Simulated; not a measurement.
The system is PbO (Litharge).

```
CELL_PARAMETERS angstrom
3.99000 0.00000 0.00000
0.00000 3.99000 0.00000
0.00000 0.00000 5.01000
ATOMIC_POSITIONS crystal
Pb 0.50000 0.00000 0.76000
Pb 0.00000 0.50000 0.24000
O 0.50000 0.50000 0.00000
O 0.00000 0.00000 0.00000
```

* Program: an electronic-structure code
* Task: relaxation of cell and atoms
* Functional: BLYP
* Dispersion: D4
* Potentials or basis: built-in PAW
* Cutoff: 420 eV (not typed: the program's choice for these potentials)
* k mesh: 7 × 7 × 6
* Occupations: fermi-dirac, width 0.05 eV
* Spin: no spin polarisation

At the start: volume 19.94 Å³/atom.

**Question.** Where does the relaxation end?

**Answer.** It ends after 8 steps and the volume is 20.53 Å³/atom (+3.0 %); space group P4/nmm (No. 129, to 0.05 Å).

Step by step:
```
step  energy change (eV)  largest force (eV/Å)  volume (Å³)
   1              0.0000                0.2985        79.76
   2             -0.0188                0.0250        84.36
   3             -0.0281                0.1160        82.36
   4             -0.0299                0.0072        82.11
   5             -0.0303                0.0041        82.01
   6             -0.0376                0.0044        82.01
   7             -0.0376                0.0005        82.11
   8             -0.0378                0.0005        82.11
```

Final structure:
```yaml
crystal:
  lattice:
    - [4.08609, 0.00000, 0.00000]
    - [0.00000, 4.08609, 0.00000]
    - [0.00000, 0.00000, 4.91817]
  atoms:
    - { symbol: Pb, position: [0.50000, 0.00000, 0.75881] }
    - { symbol: Pb, position: [0.00000, 0.50000, 0.24119] }
    - { symbol: O, position: [0.50000, 0.50000, 0.00000] }
    - { symbol: O, position: [0.00000, 0.00000, 0.00000] }
```

Caveat: the plane-wave basis is chosen anew once the cell has moved, so the energies of steps on either side of that aren't comparable; the pressure holds a Pulay correction of +0.4 GPa for the finite cutoff; the PAW data sets come from PBE, with cores solved anew for the run's functional, which leaves a small shift of forces and pressure.

Timing: the BLYP+D4 cell relaxation behind this (4 atoms in its input) took 47 s of wall time on 2 threads of Intel Xeon at 2.5 GHz (Skylake/Cascade Lake), with a peak memory of 0.42 GiB. The command was `dft run input.yaml --threads 2 --pin off --max-ram 5632MiB --backend cpu --events-out ev --progress --plain --runs-dir out`. The host was shared, so the time is rough. The program was a development build.
